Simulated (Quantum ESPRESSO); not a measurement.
Crystal: WN2.

```
W N
1.0
     2.91641    0.00000    0.00000
    -1.45821    2.52569    0.00000
     0.00000    0.00000    3.90111
W N
1 2
Direct
  0.66667 0.33333 0.50000
  0.00000 0.00000 0.18175
  0.00000 0.00000 0.81825
```

The cell comes from a database or a generator and needn't be the stable form of this composition.

```yaml
Program: Quantum ESPRESSO 7.5
Task: phonons
Functional: PBE
Potentials_or_basis: GBRV 1.5 PBE
Cutoff: 762 eV
Density_cutoff: 6095 eV
k_mesh: 6 × 6 × 4, shifted
Occupations: fermi-dirac, width 0.05 eV
Spin: no spin polarisation
Mixing_beta: 0.5
Most_SCF_iterations: 120
SCF_threshold: 6e-10 Ry
```

The atoms were relaxed first, and the response was taken there.

The first run showed a gap, so the response started from a second, tighter run with fixed occupations.

**Question.** Where do the zone-centre optical modes lie?

**Answer.** E' at 556 cm⁻¹ (IR and Raman); E'' at 631 cm⁻¹ (Raman); A''2 at 739 cm⁻¹ (IR); A'1 at 1079 cm⁻¹ (Raman). Polar modes are given without the macroscopic field (transverse values).

Optical modes at Γ, degenerate ones joined, polar ones without the macroscopic field:
| cm⁻¹ | components | symmetry | active in | IR intensity, summed ((D/Å)²/amu) |
| --- | --- | --- | --- | --- |
| 556 | 2 | E' | IR and Raman | 0.54 |
| 631 | 2 | E'' | Raman | 0.00 |
| 739 | 1 | A''2 | IR | 0.14 |
| 1079 | 1 | A'1 | Raman | 0.00 |

Born effective charge tensors (e):
atom 1, W
```
 0.53  0.00  0.00
 0.00  0.53  0.00
 0.00  0.00 -0.39
```
atom 2, N
```
-0.27  0.00  0.00
 0.00 -0.27  0.00
 0.00  0.00  0.20
```
atom 3, N
```
-0.27  0.00  0.00
 0.00 -0.27  0.00
 0.00  0.00  0.20
```

Electronic dielectric tensor:
```
14.76  0.00  0.00
 0.00 14.76  0.00
 0.00  0.00 10.97
```

Caveat: the mesh is thin for the dielectric tensor, Born charges and intensities, which usually come out too large; the cell is more than 3 GPa from zero pressure, which shifts response properties.

The PBE phonon run behind this took 7.1 min of wall time on one thread of Intel Xeon Platinum 8259CL (Skylake/Cascade Lake). The host was shared, so the time is rough.
